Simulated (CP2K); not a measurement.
**SiTe2 under changes of volume**

One of the cells (29.516 Å³/atom); the others are scaled copies at fixed shape and fractional positions:

```
CELL_PARAMETERS angstrom
3.80047 0.00000 0.00000
-1.90024 3.29130 0.00000
0.00000 0.00000 7.07909
ATOMIC_POSITIONS crystal
Te 0.66667 0.33333 0.22659
Te 0.33333 0.66667 0.77341
Si 0.00000 0.00000 0.00000
```

The cell comes from a database or a generator and needn't be the stable form of this composition.

| Item | Value |
| --- | --- |
| Program | CP2K 2026.2 |
| Functional | PBEsol |
| Potentials or basis | POTENTIAL_UZH Te GTH-PBE-q6, Si GTH-PBE-q4; TZVP-MOLOPT-PBE-GTH basis |
| Density cutoff | 6123 eV |
| k mesh | 8 × 8 × 4 |
| Occupations | fermi-dirac, width 0.05 eV |
| Spin | no spin polarisation |

```tsv
volume (Å³/atom)	energy over the lowest point (meV/atom)	pressure (GPa)	largest force (eV/Å)
27.745	?	?	?
28.336	10.59	2.8	0.810
28.926	2.97	1.4	0.615
29.516	0.00	0.2	0.434
30.107	1.19	-0.8	0.267
30.697	6.10	-1.8	0.112
31.287	14.34	-2.6	0.032
```

Q: What does the run at 27.745 Å³/atom give?

A: Energy over the lowest point 23.38 meV/atom; pressure 4.2 GPa; largest force 1.021 eV/Å.

Worked out: A Birch-Murnaghan fit of order 3 (a polynomial in V^(-2/3)) to the other rows has its minimum at 29.63 Å³/atom with B0 = V·E''(V) = 55 GPa and B' = 4.6 at fixed shape and positions, which overstates the stiffness. It gives 23.43 meV/atom at 27.745 Å³/atom, against the run's 23.38, and -dE/dV = 4.2 GPa, against 4.2.

Energies are extrapolated to zero smearing.

Caveats: with these potentials and basis sets, volumes of gold and of layered tellurides can stand 1.5 % and more from those of plane-wave programs; the potentials were made for another functional, which shifts forces and pressure; this functional lacks dispersion, which binds the layers, so the pressure and a relaxed spacing across them are unreliable; the basis of atomic orbitals isn't converged, which shifts pressures, moduli and gaps.

Cost: 7 timed runs behind this (PBEsol single point; inputs of 3 atoms) needed 11 to 12 s of wall time each (median 11 s), on one thread of Arm Neoverse V2. Launch command: `OMP_NUM_THREADS=1 cp2k.psmp -i site2_eos.inp -o site2_eos.out`. The hosts were shared with other jobs, which can slow a run.
